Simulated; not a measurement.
## Calculated field gradients at the nuclei for BaH2

The cell is a Materials Project structure (computed, not necessarily an observed phase).

```
CELL_PARAMETERS angstrom
6.84280 0.00000 0.00000
0.00000 4.17829 0.00000
0.00000 0.00000 7.89076
ATOMIC_POSITIONS crystal
Ba 0.76052 0.25000 0.38711
Ba 0.23948 0.75000 0.61289
Ba 0.26052 0.25000 0.11289
Ba 0.73948 0.75000 0.88711
H 0.52816 0.25000 0.68082
H 0.47184 0.75000 0.31918
H 0.02816 0.25000 0.81918
H 0.97184 0.75000 0.18082
H 0.35492 0.75000 0.92843
H 0.64508 0.25000 0.07157
H 0.85492 0.75000 0.57157
H 0.14508 0.25000 0.42843
```

Atom numbers follow the list; atoms alike are taken as one site, whose name carries the number of the first.

Method: Kohn–Sham DFT, PBE, plane waves and PAW, scalar-relativistic, 420 eV cutoff, Γ-centred 4×7×4 k-points, Fermi–Dirac smearing 0.02 eV.

V_zz is the principal component of the electric field gradient with the largest magnitude, η = (V_xx − V_yy)/V_zz and C_Q = eQV_zz/h. Directions are in the Cartesian axes of the cell vectors above, for the atom listed; none is given where the gradient is under 0.02 or η is above 0.95.

```
site  first atom          first shell  V_zz (10²¹ V/m²)     η  direction of V_zz (x, y, z)
  Ba           1   9 H at 2.61–3.02 Å              5.09  0.88              0.93 0.00 -0.37
  H5           5  5 Ba at 2.81–3.02 Å            -0.027  0.34              -0.13 0.00 0.99
  H9           9  4 Ba at 2.61–2.65 Å             0.057  0.52              -0.20 0.00 0.98
```

Without spin–orbit coupling (the program notes it for Ba) the gradients can shift by some per cent, and by up to a factor of two, as the program warns.

Hardware: 1 thread of Arm Neoverse V1 (aarch64; 8 cores open to the job, memory cap 2.5 GiB, no GPU), a shared host with a load of 1.0 a core. Wall time 22 s, CPU time 22 s, peak memory 0.56 GiB.
